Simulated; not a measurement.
# What a change of settings does to a run on TlF

The geometry is COD entry 1542071, unchecked; take it as a test cell. The listed cell was then made from it by scaling, straining or moving an atom.

First run: DFT, PBE, PAW with the program's default frozen-core files, scalar-relativistic.

Command: `dft run input.yaml --threads 1 --pin off --max-ram 2048MiB --backend cpu --events-out ev --progress --plain --runs-dir out` The run took 3.3 s on 1 thread of Intel(R) Xeon(R) 6975P-C (Granite Rapids), on a shared host.

```yaml
crystal:
  lattice:
    - [-1.8979871189, 1.8979871189, 3.0777489345]
    - [1.8979871189, -1.8979871189, 3.0777489345]
    - [1.8979871189, 1.8979871189, -3.0777489345]
  atoms:
    - { symbol: Tl, position: [0.0, 0.0, 0.0] }
    - { symbol: F, position: [0.5, 0.5, 0.0] }
kpoints:
  mp_grid: { grid: [10, 10, 10] }
scf:
  occupations: { method: fermi_dirac, width: 0.02 }
hamiltonian:
  xc: pbe
  pseudopotentials: { kind: paw }
output:
  forces: true
  stress: true
  eigenvalues: true
  efg: { contact_densities: true }
  write_density: true
  write_potential: true
  elf: true
  volumetric_format: npy
```

Result: converged; pressure 2.57 GPa; gap on the k mesh 2.04 eV; 6 SCF iterations.

No spin–orbit coupling, which matters for the heavy atoms here.

The input is then changed:

```diff
@@ -10,8 +10,8 @@
   mp_grid: { grid: [10, 10, 10] }
 scf:
-  occupations: { method: fermi_dirac, width: 0.02 }
+  occupations: { method: tetrahedron_uncorrected }
 hamiltonian:
   xc: pbe
-  pseudopotentials: { kind: paw }
+  pseudopotentials: { kind: nc }
 output:
   forces: true
@@ -19,7 +19,5 @@
   eigenvalues: true
   efg: { contact_densities: true }
-  write_density: true
-  write_potential: true
-  elf: true
-  volumetric_format: npy
+basis:
+  xc_grid: 1
```

Task: What does the second run give?

Result: It was refused before any iteration. The program says:
```
Error: output.efg without hamiltonian.pseudopotentials.kind: paw|paw_fr|all_electron or hamiltonian.pseudopotentials.kind: all_electron — the all-electron EFG reconstruction needs the PAW one-centre densities; drop the efg request, or set kind: paw (paw_fr under spin-orbit coupling) (under a functional that reads the kinetic-energy density, kind: paw is refused in some combinations and carries risks of its own in the rest: see hamiltonian.xc for the refusals and hamiltonian.pseudopotentials.kind for the risks, both in the input reference; kind: paw is refused beside gw.static_remainder)
```
